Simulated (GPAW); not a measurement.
Runs of GPAW 26.7.0 on AlN. The structure is hexagonal, space group P6_3mc (No. 186). Conventional cell: a = 3.113 Å, b = 3.113 Å, c = 4.981 Å, α = 90.00°, β = 90.00°, γ = 120.00°. Al (site symmetry 3m) has 4 N at 1.89 Å as nearest neighbours. N (site symmetry 3m) is surrounded by 4 Al at 1.89 Å. 

| task | level | potentials or basis | cell | k mesh | cutoff (eV) | smearing | response ecut | maxiter | response k mesh | response bands | kernels | mesh quality | gap on the mesh (eV) | pressure (GPa) | largest force (eV/Å) |
| --- | --- | --- | --- | --- | --- | --- | --- | --- | --- | --- | --- | --- | --- | --- | --- |
| dielectric tensor | LDA | the program's PAW data sets (release 1.2.1) made for this functional, pw | as given | 8 × 8 × 5 | 600 | fermi-dirac 0.001 eV | 80 eV | 150 | 17 × 17 × 10 | 48 | ["RPA", "ALDA_X", "LR0.1"] | not flagged | 4.25 | - | - |
| relaxation of cell and atoms | PBEsol | PAW data sets generated in the run's folder for this functional, pw | relaxed to 5 GPa | 7 × 7 × 4 | 800 | fermi-dirac 0.05 eV | - | 150 | - | - | - | not flagged | 4.29 | 5.0 | - |
| single point | LDA | the program's PAW data sets (release 1.2.1) made for this functional, pw | as given | 8 × 8 × 5 | 600 | fermi-dirac 0.05 eV | - | 120 | - | - | - | not flagged | 4.25 | -10.6 | (b) |
| relaxation of cell and atoms | PBEsol | PAW data sets generated in the run's folder for this functional, pw | relaxed | 7 × 7 × 4 | 800 | fermi-dirac 0.05 eV | - | 150 | - | - | - | not flagged | 4.08 | 0.0 | 0.01 |
| relaxation of cell and atoms | PBEsol | PAW data sets generated in the run's folder for this functional, pw | relaxed to 20 GPa | 7 × 7 × 4 | 800 | fermi-dirac 0.05 eV | - | 150 | - | - | - | not flagged | 4.78 | 20.1 | 0.01 |
| relaxation of cell and atoms | PBEsol | PAW data sets generated in the run's folder for this functional, pw | relaxed to 2 GPa | 7 × 7 × 4 | 800 | fermi-dirac 0.05 eV | - | 150 | - | - | - | not flagged | (a) | 2.0 | 0.01 |
| relaxation of cell and atoms | PBEsol | PAW data sets generated in the run's folder for this functional, pw | relaxed to 10 GPa | 7 × 7 × 4 | 800 | fermi-dirac 0.05 eV | - | 150 | - | - | - | not flagged | 4.46 | 10.0 | - |
| relaxation of cell and atoms | PBEsol | PAW data sets generated in the run's folder for this functional, pw | relaxed to 30 GPa | 7 × 7 × 4 | 800 | fermi-dirac 0.05 eV | - | 150 | - | - | - | not flagged | 5.06 | 30.0 | 0.01 |

Alike in all rows: no spin polarisation.

Fill in the values left out.

(a) 4.17; (b) 0.12.

Caveats: the real-space grid changes only in steps as the cell moves (some runs); an odd mesh through Γ misses points on the zone boundary, where band edges often lie (some runs); the long-wavelength limit can be off by a per cent or two (some runs); the cutoff is short for stress and forces, so pressures can be off by a GPa or more (some runs).

Runs at the PBE level aren't shown here.

Run times: 8 timed runs behind this (inputs of 4 atoms) took 9.4 s to 11 min of wall time each (median 58 s), on one thread of Arm Neoverse V2 or Intel Xeon 6975P-C (Granite Rapids). Among them: LDA single point, 9.4 s; PBEsol cell relaxation (6 runs), 47 to 68 s each. Each time covers all that its run computed. The hosts were shared, so the times are rough.
